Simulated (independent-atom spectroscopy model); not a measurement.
**CsIO₃: microprobe k-ratios**

Material: CsIO₃, density 5.045 g/cm³ (from a cell in the Crystallography Open Database). k-ratios are calculated against notional pure-element standards by Monte Carlo with 8000 tracks; absorption is included, secondary fluorescence is not, and H to Be give no line. Absorption of lines under 1 keV comes from tables that are poor there, so their k-ratios are uncertain by tens of per cent; lines near an edge of the matrix are ill-defined too.

Input settings:

```yaml
task: "epma"
elements: ["Cs", "I", "O"]
counts: [1, 1, 3]
density: 5.045   # g/cm^3
beam_energy: 15.0   # keV
take_off_angle: 52.5   # deg
```

Beam 15 keV at normal incidence, take-off angle 52.5°.

```tsv
line	mass share (%)	k-ratio	k / mass fraction	escaping fraction	mean depth (nm)
Cs Lα	43.2	0.400	0.93	0.95	290
I Lα	41.2	0.386	0.94	0.94	300
O Kα	15.6	0.0710	0.46	0.25	380
```

Run: 0.84 s of CPU time on 1 thread of Intel(R) Xeon(R) Processor @ 2.60GHz (shared host), peak memory 0.87 GiB. The time includes the standards where they had not yet been cached.
